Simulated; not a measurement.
K2MgH4: reading a single point

```xyz
7
Lattice="0.0000 4.0265 0.0000 4.0265 0.0000 0.0000 2.0133 2.0133 -6.7799" Properties=species:S:1:pos:R:3 pbc="T T T"
Mg    0.0000    0.0000    0.0000
K     2.0133    2.0133   -2.0164
K     4.0265    4.0265   -4.7636
H     2.0133    2.0133   -4.7839
H     4.0265    4.0265   -1.9960
H     0.0000    2.0133    0.0000
H     2.0133    0.0000    0.0000
```

Single point with PBEsol, no spin polarisation. Cutoff 420 eV, PAW datasets, 7×7×7 Γ-centred k mesh, cold filling (width 0.2734 eV).

**Stress.** The pressure is -0.8 GPa (compression positive), so with the atoms held at these fractions the cell would first shrink.
**Electronic structure.** The gap is 3.16 eV, indirect (the least direct gap found is 3.59 eV).
**Charges.** Bader charges in e: K +0.75, Mg +1.59, H -0.77. In the mean Mg gives up most and H takes most.
**Forces.** The largest is on K2 (and as large on other atoms): 0.26 eV/Å, components (0.00, 0.00, 0.26). It makes 180° with the line to a nearest neighbour, H4 at 2.77 Å, pointing away from it.

Origin: a database entry at a rescaled volume. Caveats: wide smearing.

The run behind this (7 atoms in its input) took 40 s of wall time on one thread (processor not recorded). The program was a development build.
